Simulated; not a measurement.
**HgTe: stiffness from a series of strains**

```xyz
2
Lattice="0.0000 2.9215 2.9215 2.9215 0.0000 2.9215 2.9215 2.9215 0.0000" Properties=species:S:1:pos:R:3 pbc="T T T"
Hg    0.0000    0.0000    0.0000
Te    2.9215    2.9215    2.9215
```

Atom numbers follow the list: Hg1, Te2.

The conventional cell has a = 5.843 Å, b = 5.843 Å, c = 5.843 Å, α = 90.00°, β = 90.00°, γ = 90.00°. Hg (atom 1) is surrounded by 6 Te at 2.92 Å. Te (atom 2) has 6 Hg at 2.92 Å as nearest neighbours.

The cell is COD entry 1538296, as deposited and not checked against the literature; nothing was relaxed.

No spin–orbit coupling, which matters for the heavy atoms here.

The calculation used DFT, LDA, all-electron LAPW, scalar-relativistic.

Sampling and basis: a Γ-centred 10×10×10 k mesh, Fermi–Dirac smearing of 0.08 eV, basis error target 1 meV/atom, no spin polarisation.

The strain is applied along the Cartesian axes of the cell as listed (γ is the engineering shear, twice εxy = εyz = εzx). Fractional coordinates are held (clamped ions).

σ is the change of stress from the unstrained cell, whose pressure is 3.85 GPa (positive in compression); in σ tension is positive, so slopes are stress–strain coefficients at that pressure. In a metal the k mesh adds noise.

Only quantities that a quadratic follows smoothly over the whole series are listed; rougher ones are left out.

```tsv
γ	σxy (GPa)
-0.0300	-0.57
-0.0200	-0.38
0.0000	0.00
0.0100	0.20
0.0200	0.40
0.0300	0.60
```

Question: Fit the series and read off the stiffness at zero strain.

Answer: Least-squares fits y = p0 + p1 x + p2 x² to the rows give σxy (GPa): p1 = 19.5, p2 = 15. So C44 (clamped ions) = 20 GPa.

Question: One run, at γ = -0.0100, is withheld. Predict its row.

Answer: The fits give -0.19; the run gave -0.19.

Time and hardware: 7 timed runs behind this (inputs of 2 atoms) took 46 to 58 s of wall time each (median 57 s), on one thread of Arm Neoverse V1. Launch command: `dft run input.yaml --threads 1 --pin off --max-ram 3072MiB --backend cpu --events-out ev --progress --plain --runs-dir out`. The hosts were shared, and the program was a development build.
